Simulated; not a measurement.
# VO2 (C2/m): relaxation of cell and atoms with PBE

Aim: the relaxation of cell and atoms of VO2 with PBE.

All numbers are computed with an electronic-structure code; they aren't measurements. Logs are shortened: lines on timing, memory, paths and dates and some standing lists are left out, and cuts for length are marked.

**1. Starting point**

It takes space group C2/m (No. 12, monoclinic). The conventional cell has a = 12.030 Å, b = 3.693 Å, c = 6.420 Å, α = 90.00°, β = 106.10°, γ = 90.00°. Around V (site symmetry m) lie 5 O at 1.83 to 1.92 Å. V (site symmetry m) is surrounded by 1 O at 1.66 Å. O (site symmetry m) has 4 V at 1.97 to 2.18 Å as nearest neighbours. Around O (site symmetry m) lie 3 V at 1.83 to 1.96 Å. Around O (site symmetry m) lie 1 V at 1.66 Å. O (site symmetry m) is surrounded by 3 V at 1.92 to 1.97 Å.

**2. Relaxation of cell and atoms, PBE, collinear spin, ferromagnetic start**

input.yaml reads:

```yaml
crystal:
  lattice:
    - [6.015, -1.8465, 0.0]
    - [6.015, 1.8465, 0.0]
    - [-1.7803600742, 0.0, 6.1682021697]
  atoms:
    - { symbol: V, position: [0.098, 0.098, 0.7], spin: 2.0 }
    - { symbol: V, position: [0.902, 0.902, 0.3], spin: 2.0 }
    - { symbol: V, position: [0.195, 0.195, 0.275], spin: 2.0 }
    - { symbol: V, position: [0.805, 0.805, 0.725], spin: 2.0 }
    - { symbol: O, position: [0.262, 0.262, 0.627] }
    - { symbol: O, position: [0.738, 0.738, 0.373] }
    - { symbol: O, position: [0.066, 0.066, 0.405] }
    - { symbol: O, position: [0.934, 0.934, 0.595] }
    - { symbol: O, position: [0.137, 0.137, 0.009] }
    - { symbol: O, position: [0.863, 0.863, 0.991] }
    - { symbol: O, position: [0.358, 0.358, 0.271] }
    - { symbol: O, position: [0.642, 0.642, 0.729] }
hamiltonian:
  xc: pbe
  pseudopotentials: { kind: paw }
magnetization:
  spin_polarized: true
kpoints:
  mp_grid: { grid: [8, 8, 5] }
scf:
  occupations: { method: fermi_dirac, width: 0.05 }
output:
  forces: true
  stress: true
  eigenvalues: true
relax:
  f_tol: 0.01
  max_steps: 40
  cell: { stress_tol: 0.05 }
```

Potentials or basis: built-in PAW.

Command:

```sh
$ dft run input.yaml --threads 4 --pin off --max-ram 11264MiB --backend cpu --events-out ev --progress --plain --runs-dir out
```

The program printed:

```text
Warning: RAYON_NUM_THREADS=4 ignored (pool sized by the plan → 4); use --threads N
Engine: dft, x86_64-unknown-linux-gnu
Pseudopotentials: kind: paw
Pseudopotential: V, paw, valence charge 13, recommended cutoff 420 eV (normal), V.paw
Pseudopotential: O, paw, valence charge 6, recommended cutoff 420 eV (normal), O.paw
Functional definition: PBE
  parameter kappa = 0.804
  parameter beta = 0.06672455060314922
  exchange = pbe_x(kappa = kappa, mu = beta*pi^2/3)
  correlation = pbe_c(beta = beta)
Crystal: 12 atoms, lattice volume = 137.017 Å³
Basis set: ecut = 420 eV, 2677 PW (Γ), exchange–correlation on 90×90×90 points (8 copies of the dense FFT grid, shifted against one another)
Bands: 66, of which v1, the nominal top of the filled ones, is band 50 counted from 1 (49 counted from 0)
Symmetry: 4 space group operations
Space group: C2/m (ITA 12), of the structure as read, at distance tolerance 5.2e-5 Å
Magnetic group: BNS 12.58 (UNI 65), of the structure as read, at distance tolerance 5.2e-5 Å
k-points: 93 of 320
Non-local potential: V, projectors of the file, l = 0: 3, l = 1: 2, l = 2: 3, l = 3: 1
Non-local potential: O, projectors of the file, l = 0: 2, l = 1: 2, l = 2: 1
PAW form: soft (Blöchl's): semilocal exchange-correlation on the pseudo side does not see the compensation charge
PAW one-centre angular grid: V, 590 points (default); XC on 64 Gauss nodes
PAW one-centre angular grid: O, 110 points (default); XC on 64 Gauss nodes
Initial density: superposition of atomic densities (chi_scale 0.1, normalization cell, long waves kept (reshape's long-wave potential 0.04 eV rms))
[... 288 lines left out ...]
  atom   4  V      0.00148165    -0.00000000     0.00043176
  atom   5  O     -0.00268246    -0.00000000    -0.00006188
  atom   6  O      0.00268246     0.00000000     0.00006188
  atom   7  O     -0.00059121    -0.00000000     0.00034735
  atom   8  O      0.00059121     0.00000000    -0.00034735
  atom   9  O      0.00118319    -0.00000000     0.00245696
  atom  10  O     -0.00118319     0.00000000    -0.00245696
  atom  11  O     -0.00300365    -0.00000000     0.00123881
  atom  12  O      0.00300365     0.00000000    -0.00123881
  max |Σ_I F_I| component: 1.73e-18 eV/Å
--- Stress (GPa, compression-positive) ---
       -0.036945       0.000000      -0.016035
        0.000000       0.007413      -0.000000
       -0.016035      -0.000000      -0.028849
  P = ⅓ Tr σ = -0.0195 GPa (-0.195 kbar)
--- Band table (eV; the first three rows and the last of 186) ---
  k-point 0 ↑: bands = ["-57.1094", "-57.1042", "-57.0411", "-57.0329", "-31.1334", "-31.0861", "-30.9999", "-30.9713", "-30.9206", "-30.9056", "-30.8657", "-30.8568", "-30.8498", "-30.8332", "-30.8314", "-30.8160", "-11.0771", "-10.2369", "-9.8302", "-9.7689", "-9.5886", "-9.5721", "-9.5400", "-9.4195", "2.0267", "2.2444", "2.4343", "2.5278", "2.7471", "2.7662", "3.1162", "3.1906", "3.4798", "3.7882", "4.1292", "4.4362", "4.5398", "4.9322", "4.9578", "5.0957", "5.1129", "5.4216", "5.4795", "5.6460", "5.6617", "5.8307", "6.3009", "6.4112", "8.1110", "8.4192", "8.7487", "8.8666", "8.8682", "9.1158", "9.9204", "10.0665", "10.0677", "10.2482", "10.4789", "10.6774", "10.8132", "11.2233", "11.5839", "11.7387", "12.0084", "12.1855"]
  k-point 1 ↑: bands = ["-57.1093", "-57.1042", "-57.0412", "-57.0329", "-31.1315", "-31.0868", "-30.9973", "-30.9718", "-30.9200", "-30.9063", "-30.8682", "-30.8563", "-30.8502", "-30.8341", "-30.8303", "-30.8172", "-11.0361", "-10.2699", "-9.8959", "-9.7226", "-9.6194", "-9.5691", "-9.5192", "-9.4070", "2.0866", "2.1960", "2.3936", "2.4244", "2.7432", "3.0537", "3.1137", "3.1531", "3.4995", "3.6134", "4.2048", "4.5600", "4.6439", "4.8142", "4.8157", "5.1475", "5.1839", "5.3541", "5.4488", "5.6242", "5.7263", "5.8869", "6.2466", "6.3198", "8.1833", "8.4486", "8.7494", "8.7883", "8.9007", "9.0842", "9.8666", "10.0216", "10.0771", "10.2459", "10.5513", "10.6692", "10.8869", "11.0057", "11.5818", "11.7189", "11.8213", "12.0915"]
  k-point 2 ↑: bands = ["-57.1091", "-57.1043", "-57.0413", "-57.0328", "-31.1293", "-31.0862", "-30.9937", "-30.9727", "-30.9190", "-30.9074", "-30.8723", "-30.8551", "-30.8512", "-30.8355", "-30.8288", "-30.8189", "-10.9579", "-10.3382", "-9.9514", "-9.7173", "-9.6246", "-9.5727", "-9.4985", "-9.3879", "2.1398", "2.1764", "2.2810", "2.4090", "2.7617", "3.1100", "3.1294", "3.3079", "3.5887", "3.6187", "4.2656", "4.3623", "4.6240", "4.6892", "4.7700", "4.9862", "5.4128", "5.4366", "5.5156", "5.6468", "5.7761", "5.9470", "6.0547", "6.2521", "8.3478", "8.4939", "8.6461", "8.7692", "8.8776", "8.9918", "9.8921", "9.9908", "10.0017", "10.2382", "10.5943", "10.6262", "10.6679", "11.1129", "11.5816", "11.6745", "11.7954", "11.9468"]
  k-point 92 ↓: bands = ["-56.1111", "-56.1065", "-55.8077", "-55.7980", "-30.3305", "-30.2857", "-29.9219", "-29.9052", "-29.8016", "-29.7671", "-29.7476", "-29.7398", "-29.7318", "-29.7023", "-29.5381", "-29.4985", "-10.7437", "-10.4754", "-9.9721", "-9.8830", "-9.7443", "-9.6564", "-9.5791", "-9.4995", "2.3454", "2.4674", "2.6308", "2.7979", "2.8970", "2.9675", "3.2244", "3.3753", "3.7199", "4.0144", "4.3742", "4.4431", "4.6471", "4.6562", "5.0075", "5.1430", "5.2221", "5.2364", "5.2696", "5.5005", "5.7201", "6.0974", "6.2568", "6.4111", "9.6342", "9.7564", "9.9406", "10.0545", "10.1077", "10.1266", "10.7310", "11.0011", "11.0421", "11.0786", "11.2999", "11.4708", "11.5113", "11.5647", "11.5863", "11.8218", "12.5682", "12.9003"]
--- Relaxed structure (11 steps of the walk, 9 accepted, 2 SCFs on fresh bases) ---
  F+E_penalty+E_count = -16197.84629774 eV   max|allowed force component| = 3.004e-3 eV/Å   (the final SCF, on the basis selected at the relaxed cell)
  cell:  # Å, volume = 137.1098 Å³
    - [6.00013732417423, -1.857168066082072, -0.04733054231710807]
    - [6.00013732417423, 1.857168066082072, -0.04733054231710807]
    - [-1.8244969718188673, 0.0, 6.1665292779092535]
  atoms:
    - { symbol: V, position: [0.10020120777551553, 0.10020120777551553, 0.7035293592942742] }
    - { symbol: V, position: [0.8997987922244844, 0.8997987922244844, 0.29647064070572593] }
    - { symbol: V, position: [0.19656233004265924, 0.19656233004265924, 0.2796960933688254] }
    - { symbol: V, position: [0.8034376699573409, 0.8034376699573409, 0.7203039066311747] }
    - { symbol: O, position: [0.2669950246889151, 0.2669950246889151, 0.6575674413261217] }
    - { symbol: O, position: [0.7330049753110847, 0.7330049753110847, 0.34243255867387845] }
    - { symbol: O, position: [0.05874828954605665, 0.05874828954605665, 0.367459308463485] }
    - { symbol: O, position: [0.9412517104539434, 0.9412517104539434, 0.6325406915365152] }
    - { symbol: O, position: [0.13723946734032905, 0.13723946734032905, 0.006336663817566729] }
    - { symbol: O, position: [0.8627605326596708, 0.8627605326596708, 0.9936633361824334] }
    - { symbol: O, position: [0.3648903967168355, 0.3648903967168355, 0.29581029382548646] }
    - { symbol: O, position: [0.6351096032831645, 0.6351096032831645, 0.7041897061745134] }
```

Wall time 10 min (4 threads of Intel Xeon at 2.70GHz, shared host); peak memory 1.5 GiB.

Results:

- Free energy: -16197.8463 eV
- Relaxed volume: 11.43 Å³/atom
- Relaxed cell: a = 6.281 Å, b = 6.281 Å, c = 6.431 Å, α = 106.16°, β = 106.16°, γ = 34.40°
- Space group after relaxing (to 0.05 Å): C2/m (No. 12)
- Energy gained by relaxing: 88.9 meV/atom
- Ionic steps: 11
- Pressure after relaxing: 0.0 GPa
- Largest force after relaxing: 0.003 eV/Å
- Band gap on the k mesh: none (metal or under the smearing width)
- Net moment: 4.00 μB per cell
- Absolute moment: 4.97 μB per cell
- Site moments: V +0.89, +0.67; O -0.02, -0.05, -0.09 μB

Forces on the atoms (eV/Å):
```
V   -0.002  0.000 -0.002
V    0.002  0.000  0.002
V   -0.001  0.000  0.000
V    0.001  0.000  0.000
O   -0.003  0.000  0.000
O    0.003  0.000  0.000
O   -0.001  0.000  0.000
O    0.001  0.000  0.000
O    0.001  0.000  0.002
O   -0.001  0.000 -0.002
O   -0.003  0.000  0.001
O    0.003  0.000 -0.001
```

Step by step:
```tsv
step	energy change (eV)	largest force (eV/Å)	volume (Å³)
1	0.0000	3.1227	137.02
2	-0.6644	1.7275	138.42
3	-1.0070	0.3518	138.48
4	-1.0641	0.0740	136.82
5	-1.0633	0.0848	137.26
6	-1.0653	0.1027	136.99
7	-1.0661	0.0236	137.09
8	-1.0661	0.0081	137.10
9	-1.0672	0.0083	137.10
10	-1.0672	0.0033	137.11
11	-1.0672	0.0033	137.11
```

Final structure:
```xyz
12
Lattice="6.0001 -1.8572 -0.0473 6.0001 1.8572 -0.0473 -1.8245 0.0000 6.1665" Properties=species:S:1:pos:R:3 pbc="T T T"
V    -0.0811    0.0000    4.3288
V    10.2569    0.0000    1.7430
V     1.8485    0.0000    1.7061
V     8.3273    0.0000    4.3657
O     2.0043    0.0000    4.0296
O     8.1715    0.0000    2.0422
O     0.0346    0.0000    2.2604
O    10.1412    0.0000    3.8115
O     1.6354    0.0000    0.0261
O     8.5404    0.0000    6.0458
O     3.8391    0.0000    1.7896
O     6.3367    0.0000    4.2823
```

Levels at points of the mesh, in eV from the Fermi level:
Spin up:
| k point | band 50 | band 51 | band 52 | band 53 | band 54 | band 55 | band 56 | band 57 |
| --- | --- | --- | --- | --- | --- | --- | --- | --- |
| (0.00, 0.00, 0.00) | -0.57 | -0.24 | -0.12 | -0.12 | 0.13 | 0.93 | 1.08 | 1.08 |
| (0.00, -0.50, 0.00) | -0.37 | 0.14 | 0.18 | 0.55 | 0.64 | 0.70 | 0.84 | 0.99 |
| (-0.50, -0.50, 0.00) | -0.72 | -0.14 | -0.14 | -0.13 | -0.06 | 0.83 | 1.17 | 1.23 |
Spin down:
```csv
k point,band 45,band 46,band 47,band 48,band 49,band 50,band 51,band 52
"(0.00, 0.00, 0.00)",-3.33,-3.18,-2.71,-2.69,0.43,0.70,0.97,1.00
"(0.00, -0.50, 0.00)",-3.28,-2.89,-2.72,-2.59,0.79,0.81,1.29,1.33
"(-0.50, -0.50, 0.00)",-3.33,-3.12,-2.79,-2.58,0.57,0.61,1.02,1.14
```

Caveat: the plane-wave basis is chosen anew once the cell has moved, so the energies of steps on either side of that aren't comparable; the pressure holds a Pulay correction of +0.7 GPa for the finite cutoff; semilocal functionals often make such compounds metallic where correlation or magnetic order opens a gap, which also shifts bond lengths.
